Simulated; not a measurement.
# Ti8C5: a single-point run

Wanted: field gradients for Ti8C5.

Method: DFT, PBE, plane-wave PAW, default files, scalar-relativistic, frozen cores.

### 1 The starting structure

The structure is trigonal, space group R-3m (No. 166). Conventional cell: a = 3.243 Å, b = 3.243 Å, c = 7.853 Å, α = 90.00°, β = 90.00°, γ = 120.00°. Around Ti (site symmetry m) lie 4 C at 1.11 to 1.14 Å. Ti (site symmetry 3m) has 3 C at 1.12 Å as nearest neighbours. C (site symmetry 2/m) is surrounded by 6 Ti at 1.11 to 1.12 Å. C (site symmetry -3m) is surrounded by 6 Ti at 1.14 Å.

As a file:

```cif
data_structure
_symmetry_space_group_name_H-M 'P 1'
_symmetry_Int_Tables_number 1
_cell_length_a 3.2183
_cell_length_b 3.2183
_cell_length_c 3.2183
_cell_angle_alpha 60.508
_cell_angle_beta 60.508
_cell_angle_gamma 60.508
_cell_volume 23.84
loop_
_atom_site_label
_atom_site_type_symbol
_atom_site_fract_x
_atom_site_fract_y
_atom_site_fract_z
_atom_site_occupancy
Ti1 Ti 0.24969 0.76317 0.24969 1
Ti2 Ti 0.24969 0.24969 0.76317 1
Ti3 Ti 0.76317 0.24969 0.24969 1
Ti4 Ti 0.23683 0.75031 0.75031 1
Ti5 Ti 0.75031 0.23683 0.75031 1
Ti6 Ti 0.75031 0.75031 0.23683 1
Ti7 Ti 0.24459 0.24459 0.24459 1
Ti8 Ti 0.75541 0.75541 0.75541 1
C1 C 0.00000 0.00000 0.50000 1
C2 C 0.50000 0.00000 0.00000 1
C3 C 0.00000 0.50000 0.00000 1
C4 C 0.50000 0.50000 0.50000 1
C5 C 0.00000 0.00000 0.00000 1
```

### 2 The calculation

Input file input.yaml:

```yaml
crystal:
  lattice:
    - [1.62150528, 0.93617651, 2.61760984]
    - [-1.62150528, 0.93617651, 2.61760984]
    - [0.0, -1.87235302, 2.61760984]
  atoms:
    - { symbol: Ti, position: [0.24968831, 0.76317164, 0.24968831] }
    - { symbol: Ti, position: [0.24968831, 0.24968831, 0.76317164] }
    - { symbol: Ti, position: [0.76317164, 0.24968831, 0.24968831] }
    - { symbol: Ti, position: [0.23682836, 0.75031169, 0.75031169] }
    - { symbol: Ti, position: [0.75031169, 0.23682836, 0.75031169] }
    - { symbol: Ti, position: [0.75031169, 0.75031169, 0.23682836] }
    - { symbol: Ti, position: [0.24458575, 0.24458575, 0.24458575] }
    - { symbol: Ti, position: [0.75541425, 0.75541425, 0.75541425] }
    - { symbol: C, position: [0.0, 0.0, 0.5] }
    - { symbol: C, position: [0.5, 0.0, 0.0] }
    - { symbol: C, position: [0.0, 0.5, 0.0] }
    - { symbol: C, position: [0.5, 0.5, 0.5] }
    - { symbol: C, position: [0.0, 0.0, 0.0] }
kpoints:
  mp_grid: { grid: [7, 7, 7] }
scf:
  occupations: { method: fermi_dirac, width: 0.05 }
  max_iter: 100
hamiltonian:
  xc: pbe
  pseudopotentials: { kind: paw, frozen_core: stored }
output:
  forces: true
  stress: true
  populations: true
  efg: { quadrupole_moments_barn: { Ti: 0.247 } }
```

Launch:

```console
dft run input.yaml --threads 1 --pin off --max-ram 3072MiB --backend cpu --events-out ev --progress --plain --runs-dir out
```

What happens when this is run?

The run converged and reported no error. It gives a pressure of 9647 GPa and a largest force of 132.7 eV/Å, which is large; a structure far from rest gives such values too, whatever the setting.

A unit slip has squeezed all distances to about half. The shortest distance in the input is 1.11 Å, between atoms 2 (Ti) and 10 (C).

Fix: remove the wrong conversion.

Of two timed runs behind this (inputs of 13 atoms), the shorter took 11 s of wall time and the longer 23 s, on one thread of AMD EPYC 9R14 (Zen 4). The hosts were shared, so the times are rough. The program was a development build.
